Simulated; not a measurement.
The system is YSb.

```
CELL_PARAMETERS angstrom
0.00000 3.09500 3.09500
3.09500 0.00000 3.09500
3.09500 3.09500 0.00000
ATOMIC_POSITIONS crystal
Sb 0.00000 0.00000 0.00000
Y 0.50000 0.50000 0.50000
```

| Property | Result |
| --- | --- |
| Program | unnamed code |
| Task | single point |
| Functional | PBEsol |
| Potentials or basis | built-in PAW |
| Cutoff | 420 eV (not typed: the program's choice for these potentials) |
| k mesh | 8 × 8 × 8 |
| Occupations | fermi-dirac, width 0.05 eV |
| Spin | no spin polarisation |

On this cell: pressure -2.1 GPa; largest force zero by symmetry; band gap on the k mesh none (metal or under the smearing width).

The same run follows on a disturbed copy (atoms moved at random, drawn with an rms of 0.05 Å):

```
Sb Y
1.0
     0.00000    3.09500    3.09500
     3.09500    0.00000    3.09500
     3.09500    3.09500    0.00000
Sb Y
1 1
Direct
  0.99456 0.00094 0.99519
  0.50423 0.49907 0.50558
```

Problem. What does the disturbed cell give?

Solution. The energy (extrapolated to zero smearing) moves by +6.1 meV/atom; pressure -2.0 GPa; largest force 0.338 eV/Å; band gap on the k mesh none (metal or under the smearing width).

Forces on the atoms (eV/Å):
```
Sb   0.123  0.294  0.113
Y   -0.123 -0.294 -0.113
```

Stress tensor (GPa, compression positive):
```
-2.11 -0.05 -0.02
-0.05 -1.88 -0.04
-0.02 -0.04 -2.12
```

Caveats: the PAW data sets come from PBE, with cores solved anew for the run's functional, which leaves a small shift of forces and pressure.

Of two timed runs behind this (PBEsol single point; inputs of 2 atoms), the shorter needed 1.9 s of wall time and the longer 20 s, on one thread of Intel Xeon at 2.3 GHz. Launch command: `dft run input.yaml --threads 1 --pin off --max-ram 3584MiB --backend cpu --events-out ev --progress --plain --runs-dir out`. The hosts were shared, so the times are rough. The program was a development build.
